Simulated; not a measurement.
# Two runs on TePd

The cell is COD entry 9008909, as deposited and not checked against the literature; nothing was relaxed.

First run: DFT, PBE, all-electron LAPW, scalar-relativistic.

Command: `dft run input.yaml --threads 1 --pin off --max-ram 3072MiB --backend cpu --events-out ev --progress --plain --runs-dir out` The run took about 62 s on 1 thread of a shared machine.

```yaml
crystal:
  lattice:
    - [4.1520982337, 0.0, 0.0]
    - [-2.0760491169, 3.5958225494, 0.0]
    - [0.0, 0.0, 5.6719]
  atoms:
    - { symbol: Te, position: [0.3333333333, 0.6666666667, 0.25] }
    - { symbol: Te, position: [0.6666666667, 0.3333333333, 0.75] }
    - { symbol: Pd, position: [0.0, 0.0, 0.0] }
    - { symbol: Pd, position: [0.0, 0.0, 0.5] }
kpoints:
  mp_grid: { grid: [11, 11, 7] }
  band_path:
    path:
      - [0.0, 0.0, 0.0]
      - [0.5, 0.0, 0.0]
      - [0.3333333333, 0.3333333333, 0.0]
      - [0.0, 0.0, 0.0]
      - [0.0, 0.0, 0.5]
      - [0.5, 0.0, 0.5]
      - [0.3333333333, 0.3333333333, 0.5]
      - [0.0, 0.0, 0.5]
      - [0.5, 0.0, 0.5]
    npoints: 8
scf:
  occupations: { method: fermi_dirac, width: 0.03 }
hamiltonian:
  xc: pbe
  pseudopotentials: { kind: all_electron, lapw: { basis_error: 0.001 } }
output:
  forces: true
  stress: true
  eigenvalues: true
  populations: true
  dos: { projected: true, de: 0.2, e_range: [-14, 8] }
```

Result: converged; pressure 4.56 GPa; no gap on the k mesh; 8 SCF iterations.

Spin polarisation is left out, and whether a magnetic state lies lower isn't shown here.

Spin–orbit coupling is left out, though it moves levels of the heavy atoms by tenths of an eV or more.

A second run of a changed input logged this at its end:

```
Error: YAML parse error: error: line 37 column 19: invalid boolean (strict mode expects true/false)
  --> <input>:37:19
   |
35 |   populations: true
36 | magnetization:
37 |   spin_polarized: "yes please"
   |                   ^ invalid boolean (strict mode expects true/false)
```

Task: What was wrong with the input?

Result: A value of the wrong type, by this change (others could give a like log):
```diff
@@ -25,4 +25,5 @@
 scf:
   occupations: { method: fermi_dirac, width: 0.03 }
+  max_iter: 60
 hamiltonian:
   xc: pbe
@@ -33,4 +34,5 @@
   eigenvalues: true
   populations: true
-  dos: { projected: true, de: 0.2, e_range: [-14, 8] }
+magnetization:
+  spin_polarized: "yes please"
```
